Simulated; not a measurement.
Runs of the program on SiC (Moissanite 3C). The structure is cubic, space group F-43m (No. 216). Conventional cell: a = 4.358 Å, b = 4.358 Å, c = 4.358 Å, α = 90.00°, β = 90.00°, γ = 90.00°. Si (site symmetry -43m) is surrounded by 4 C at 1.89 Å. C (site symmetry -43m) is surrounded by 4 Si at 1.89 Å.

| task | level | cell | k mesh | points for each segment of the path | mesh quality | gap on the mesh (eV) | pressure (GPa) | relaxed volume (Å³/atom) |
| --- | --- | --- | --- | --- | --- | --- | --- | --- |
| relaxation of cell and atoms | PBEsol0 | relaxed | 5 × 5 × 5 | - | coarse | 3.39 | 0.0 | 10.18 |
| band structure | LDA | as given | 10 × 10 × 10 | 14 | not flagged | 1.32 | (a) | - |
| relaxation of cell and atoms | RPBE+D3(BJ) | relaxed | 10 × 10 × 10 | - | not flagged | 1.29 | 0.0 | 9.63 |
| band structure | revPBE | as given | 10 × 10 × 10 | 14 | not flagged | (b) | 5.7 | - |
| band structure | PBE0 | as given | 5 × 5 × 5 | 4 | coarse | - | -1.5 | - |

Alike in all rows: potentials or basis built-in PAW; no spin polarisation; cutoff (eV) 420; smearing fermi-dirac 0.05 eV.

Q: Estimate the missing entries.

A: (a) -4.4; (b) 1.36.

Caveats: some runs use coarse meshes; the PAW data sets come from PBE, with cores solved anew for the run's functional, which leaves a small shift of forces and pressure; the plane-wave basis is chosen anew once the cell has moved, so the energies of steps on either side of that aren't comparable (some runs); odd divisions of the mesh miss points on the zone boundary, where band edges often lie, so the gap on the mesh can be too wide (some runs); the thresholds are loose for stress (some runs).

A k mesh can miss the band edges.

Runs at the PBE level aren't shown here.

Wall times with 2 atoms in the input: revPBE band structure, 1.8 s; LDA band structure, 2.3 s; RPBE+D3(BJ) cell relaxation, 6.4 s; PBEsol0 cell relaxation, 20 s; PBE0 band structure, 53 s. They ran on 2 threads of Intel Xeon at 2.7 GHz. Launch command: `dft run input.yaml --threads 2 --pin off --max-ram 5632MiB --backend cpu --events-out ev --progress --plain --runs-dir out`. This isn't a like-for-like benchmark. The hosts were shared, and the program was a development build.
